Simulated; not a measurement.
All cells below were computed with r2SCAN (plane-wave PAW, no spin polarisation, atoms fixed as given).

Question: Which of them gave these results: gap on the mesh 1.24 eV, pressure -1.9 GPa, largest force 0.12 eV/Å, largest positive Bader charge +1.47 e?
A.
Ba2Bi3 (500 eV, 8×8×8 mesh on the cell that ran, as a rule the primitive one, fermi-dirac 0.0219 eV)
```cif
data_structure
_symmetry_space_group_name_H-M 'Immm'
_symmetry_Int_Tables_number 71
_cell_length_a 4.8030
_cell_length_b 7.9631
_cell_length_c 9.9496
_cell_angle_alpha 90.000
_cell_angle_beta 90.000
_cell_angle_gamma 90.000
_cell_volume 380.54
loop_
_atom_site_label
_atom_site_type_symbol
_atom_site_symmetry_multiplicity
_atom_site_Wyckoff_symbol
_atom_site_fract_x
_atom_site_fract_y
_atom_site_fract_z
_atom_site_occupancy
Bi1 Bi 2 a 0.00000 0.00000 0.00000 1
Bi2 Bi 4 h 0.50000 0.70320 0.00000 1
Ba1 Ba 4 j 0.00000 0.50000 0.22450 1
```
B.
Ca2CdAs2 (500 eV, 6×6×4 mesh on the cell that ran, as a rule the primitive one, fermi-dirac 0.1 eV)
```
Ca Cd As
1.0
     4.36971    0.00000    0.00000
     2.18485   -8.35527    0.00000
     0.00000    0.00000   -7.23017
Ca Cd As
4 2 4
Direct
  0.30024 0.39952 0.43390
  0.69976 0.60048 0.93390
  0.46813 0.06374 0.77097
  0.53187 0.93626 0.27097
  0.09918 0.80164 0.60716
  0.90082 0.19836 0.10716
  0.06407 0.87186 0.98353
  0.93593 0.12814 0.48353
  0.32003 0.35994 0.99999
  0.67997 0.64006 0.49999
```
C.
Na6ZnSn2 (500 eV, 6×6×3 mesh on the cell that ran, as a rule the primitive one, gaussian 0.0418 eV)
Space group C2/m (No. 12). a = 10.025 Å, b = 5.445 Å, c = 9.268 Å, α = 90.00°, β = 98.07°, γ = 90.00°
```
atom  site  symmetry       x       y       z
  Sn    4i         m  0.6447  0.5000  0.2490
  Zn    2a       2/m  0.0000  0.0000  0.0000
  Na    4i         m  0.9703  0.5000  0.2753
  Na    4i         m  0.7926  0.5000  0.9295
  Na    4i         m  0.6736  0.5000  0.5908
```

Answer: B. The others gave Ba2Bi3: no gap, 1.2 GPa; Na6ZnSn2: gap 0.24 eV, 0.2 GPa.

Origins: Ca2CdAs2, a database entry at a rescaled volume; Ba2Bi3, a database entry at a rescaled volume; Na6ZnSn2, a database entry at a rescaled volume. Caveats for one or more cells: no spin-orbit coupling, which can shift this gap by tenths of an eV.

Run times: 3 timed runs behind this (inputs of 5 to 10 atoms) took 2.5 to 6.6 min of wall time each, on one thread (processor not recorded). The program was a development build.
